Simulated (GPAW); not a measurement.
The system is Ge.

```xyz
2
Lattice="-2.4959 2.6509 1.4369 2.4959 -2.6509 1.4369 2.4959 2.6509 -1.4369" Properties=species:S:1:pos:R:3 pbc="T T T"
Ge    0.0000    1.3254    0.1841
Ge    2.4959    1.3254    1.2529
```

This isn't the form of Ge at room conditions, which is diamond.

| Quantity | Value |
| --- | --- |
| Program | GPAW 26.7.0 |
| Task | relaxation of cell and atoms |
| Functional | PBEsol |
| Potentials or basis | PAW data sets generated in the run's folder for this functional |
| Cutoff | 600 eV |
| Basis | pw |
| k mesh | 8 × 8 × 8 |
| Occupations | fermi-dirac, width 0.05 eV |
| Spin | no spin polarisation |

At the start: pressure -2.7 GPa; volume 19.01 Å³/atom.

Where does the relaxation end?

Over 6 steps the energy falls by 7.3 meV/atom and the volume is 18.33 Å³/atom (-3.6 %); space group Imma (No. 74, to 0.05 Å).

Step by step:
```csv
step,energy change (eV),largest force (eV/Å),pressure (GPa),volume (Å³)
1,0.0000,0.0196,-2.75,38.03
2,-0.0043,0.0201,-2.27,37.76
3,-0.0135,0.0220,0.22,36.52
4,-0.0137,0.0214,0.13,36.56
5,-0.0146,0.0162,-0.15,36.70
6,-0.0147,0.0144,-0.07,36.67
```

Final structure:
```xyz
2
Lattice="-2.4450 2.6109 1.4360 2.4450 -2.6109 1.4360 2.4450 2.6109 -1.4360" Properties=species:S:1:pos:R:3 pbc="T T T"
Ge    0.0000    1.3055    0.1900
Ge    2.4450    1.3055    1.2460
```

Caveat: the real-space grid changes only in steps as the cell moves.

Run time: the PBEsol cell relaxation behind this (2 atoms in its input) took 2.8 min of wall time on one thread of Arm Neoverse V2. The host was shared with other jobs.
